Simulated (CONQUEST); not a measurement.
The system is Ge.

```xyz
4
Lattice="4.0007 0.0000 0.0000 0.0000 4.0007 0.0000 0.0000 0.0000 5.6578" Properties=species:S:1:pos:R:3 pbc="T T T"
Ge    0.0000    2.0003    1.4145
Ge    2.0003    0.0000    4.2434
Ge    0.0000    0.0000    2.8289
Ge    2.0003    2.0003    0.0000
```

Base run:

```yaml
Program: CONQUEST 1.3
Functional: PBE
Potentials_or_basis: PseudoDojo NC PBE, SZP, grid cutoff 120 Ha
k_mesh: 5 × 5 × 4
Occupations: fermi-dirac, width 0.05 eV
Spin: no spin polarisation
```

Its results: band gap on the k mesh 0.33 eV; pressure 8.2 GPa.

Q: The run is repeated on the same cell with these changes: k mesh from 5 × 5 × 4 to 6 × 6 × 4. What comes out?

A: Band gap on the k mesh 0.23 eV; pressure 8.2 GPa.

Caveats: the atomic basis is small; the basis of atomic orbitals isn't converged, which shifts pressures, moduli and gaps; the run breaks the cell's symmetry a little; the box holds several primitive cells, so bands are folded and the points are those of the box's own zone (some runs); an odd mesh through Γ misses points on the zone boundary, where band edges often lie (some runs).

Of two timed runs behind this (PBE single point), the shorter took 23 s of wall time and the longer 27 s, on one thread of Intel Xeon Platinum 8559C (Emerald Rapids). Launch command: `Conquest`. The hosts were shared with other jobs.
